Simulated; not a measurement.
# Ta2N: the effect of functional

Crystal: Ta2N.

```
CELL_PARAMETERS angstrom
3.11286 0.00000 0.00000
-1.55643 2.69582 0.00000
0.00000 0.00000 4.86984
ATOMIC_POSITIONS crystal
Ta 0.33333 0.66667 0.25471
Ta 0.66667 0.33333 0.74529
N 0.00000 0.00000 0.00000
```

The cell comes from a database or a generator and needn't be the stable form of this composition.

Alike in all runs:

* Program: an electronic-structure code
* Task: band structure
* Potentials or basis: all-electron LAPW, scalar-relativistic
* Cutoff: 337 eV (chosen from the basis error)
* Basis error allowed: 0.002 eV/atom
* k mesh: 10 × 10 × 6
* Occupations: fermi-dirac, width 0.05 eV
* Spin: no spin polarisation

```tsv
functional	pressure (GPa)	largest force (eV/Å)
PBEsol	-9.1	0.30
LDA	?	?
r2SCAN	-5.2	0.10
PBE	-1.2	0.01
```

Task: What does the run with functional LDA give?

Result: Pressure -14.5 GPa; largest force 0.45 eV/Å.

Timing: 4 timed runs behind this (inputs of 3 atoms) took 43 to 47 s of wall time each, on 2 threads of Arm Neoverse V1. Among them: PBE band structure, 43 s; r2SCAN band structure, 47 s. Each time covers all that its run computed. The hosts were shared, and the program was a development build.
